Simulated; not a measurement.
NaHF2:

```
CELL_PARAMETERS angstrom
1.73700 1.00286 4.58333
-1.73700 1.00286 4.58333
0.00000 -2.00571 4.58333
ATOMIC_POSITIONS crystal
Na 0.00000 0.00000 0.00000
F 0.58240 0.58240 0.58240
F 0.41760 0.41760 0.41760
H 0.50000 0.50000 0.50000
```

```yaml
Program: an electronic-structure code
Task: single point
Functional: PBE
Potentials_or_basis: built-in PAW
Cutoff: "420 eV (not typed: the program's choice for these potentials)"
k_mesh: 9 × 9 × 9
Occupations: fermi-dirac, width 0.05 eV
Spin: no spin polarisation
```

On this cell: pressure 2.0 GPa; largest force 0.296 eV/Å; band gap on the k mesh 6.97 eV, indirect (least direct gap 7.11 eV).

The same run follows on a disturbed copy (atoms moved at random, drawn with an rms of 0.05 Å):

```xyz
4
Lattice="1.7370 1.0029 4.5833 -1.7370 1.0029 4.5833 0.0000 -2.0057 4.5833" Properties=species:S:1:pos:R:3 pbc="T T T"
Na   -0.0688   -0.0082    0.0030
F     0.0229   -0.0168    8.0116
F    -0.0322   -0.0112    5.7624
H    -0.0028   -0.0129    6.8940
```

Q: What does the disturbed cell give?

A: The energy moves by +3.6 meV/atom; pressure 2.6 GPa; largest force 0.584 eV/Å; band gap on the k mesh 6.96 eV, indirect (least direct gap 7.10 eV).

Forces in eV/Å, atoms in the order of the input:
```
Na   0.178 -0.032  0.064
F   -0.117  0.032  0.571
F   -0.043  0.004 -0.529
H   -0.018 -0.004 -0.106
```

Stress tensor (GPa, compression positive):
```
 1.22 -0.20  0.47
-0.20  1.12 -0.13
 0.47 -0.13  5.33
```

Caveats: odd divisions of the mesh miss points on the zone boundary, where band edges often lie, so the gap on the mesh can be too wide.

A k mesh can miss the band edges.

Run times: of two timed runs behind this (PBE single point; inputs of 4 atoms), the shorter needed 2.2 s of wall time and the longer 13 s, on 2 threads of Intel Xeon at 2.7 GHz. Launch command: `dft run input.yaml --threads 2 --pin off --max-ram 5120MiB --backend cpu --events-out ev --progress --plain --runs-dir out`. The hosts were shared, and the program was a development build.
